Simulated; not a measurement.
Crystal: CrBr2.

```
Br Cr
1.0
     3.74467   -1.83106    0.00000
     3.74467    1.83106    0.00000
    -0.72685    0.00000    6.46595
Br Cr
2 1
Direct
  0.35423 0.35423 0.76677
  0.64577 0.64577 0.23323
  0.00000 0.00000 0.00000
```

The cell is a database's computed one.

Base run:

| Property | Result |
| --- | --- |
| Program | unnamed code |
| Functional | r2SCAN |
| Potentials or basis | all-electron LAPW, scalar-relativistic |
| Cutoff | 250 eV (chosen from the basis error) |
| Basis error allowed | 0.002 eV/atom |
| k mesh | 8 × 8 × 4 |
| Occupations | fermi-dirac, width 0.05 eV |
| Spin | collinear spin, ferromagnetic start |
| Starting moments | [0.0, 0.0, 3.0] μB |

Its results: band gap on the k mesh 1.12 eV, indirect (least direct gap 1.30 eV); pressure -0.7 GPa; net moment 4.00 μB per cell; site moments Br -0.02; Cr +3.75 μB; largest force 0.101 eV/Å.

The run is repeated on the same cell with these changes: functional from r2SCAN to LDA. What comes out?

Band gap on the k mesh 0.28 eV, indirect (least direct gap 0.50 eV); pressure -4.2 GPa; net moment 4.00 μB per cell; site moments Br -0.01; Cr +3.67 μB; largest force 0.579 eV/Å.

r2SCAN gives the wider gap, since meta-GGAs in the generalised Kohn-Sham scheme recover part of the derivative discontinuity.

A k mesh can miss the band edges.

Wall time of the runs with 3 atoms in the input: LDA band structure, 17 s; r2SCAN band structure, 24 s. They ran on 4 threads of Intel Xeon 6975P-C (Granite Rapids). Launch command: `dft run input.yaml --threads 4 --pin off --max-ram 12288MiB --backend cpu --events-out ev --progress --plain --runs-dir out`. This isn't a like-for-like benchmark. The hosts were shared with other jobs. The program was a development build.
